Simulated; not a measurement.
## Field gradients against strain in SnS

```
CELL_PARAMETERS angstrom
0.00000 2.90000 2.90000
2.90000 0.00000 2.90000
2.90000 2.90000 0.00000
ATOMIC_POSITIONS crystal
Sn 0.50000 0.50000 0.50000
S 0.00000 0.00000 0.00000
```

Atoms are numbered in the order listed.

The conventional cell has a = 5.800 Å, b = 5.800 Å, c = 5.800 Å, α = 90.00°, β = 90.00°, γ = 90.00°. Sn (atom 1) has 6 S at 2.90 Å as nearest neighbours. S (atom 2) is surrounded by 6 Sn at 2.90 Å.

The cell is COD entry 1537798, as deposited and not checked against the literature; nothing was relaxed.

All numbers below come from an electronic-structure code, DFT, PBEsol, all-electron PAW with datasets made for the crystal, scalar-relativistic.

Sampling and basis: a Γ-centred 9×9×9 k mesh, Fermi–Dirac smearing of 0.03 eV, cutoff 260 eV (chosen by the program for this cell), no spin polarisation.

The strain is applied along the Cartesian axes of the cell as listed (the other components stay zero). Fractional coordinates are held (clamped ions).

The columns are Cartesian components of the electric field gradient at the nuclei, in 10²¹ V/m².

Spin–orbit coupling is left out, which moves gradients at and beside heavy atoms by some per cent and at worst by a factor of two.

Only quantities that a quadratic follows smoothly over the whole series are listed; rougher ones are left out.

| εzz | Vzz at Sn1 | Vzz at S2 |
| --- | --- | --- |
| -0.0300 | -4.44 | -0.29 |
| -0.0200 | -2.92 | -0.18 |
| 0.0000 | 0.00 | 0.00 |
| 0.0100 | 1.40 | 0.07 |
| 0.0200 | 2.76 | 0.12 |
| 0.0300 | 4.08 | 0.16 |

Fit the series and give the gradient–strain slopes.

Least-squares fits y = p0 + p1 x + p2 x² to the rows give Vzz at Sn1: p1 = 142, p2 = -200; Vzz at S2: p1 = 7.51, p2 = -73. The slopes p1 are in 10²¹ V/m² per unit strain, for clamped ions.

One run, at εzz = -0.0100, is withheld. Predict its row.

The fits give -1.44, -0.08; the run gave -1.44, -0.08.

Cost: 6 timed runs behind this (inputs of 2 atoms) took 6 to 15 s of wall time each (median 7.2 s), on one thread of various Arm Neoverse and Intel Xeon processors. Launch command: `dft run input.yaml --threads 1 --pin off --max-ram 3072MiB --backend cpu --events-out ev --progress --plain --runs-dir out`. The hosts were shared, so the times are rough. The program was a development build.
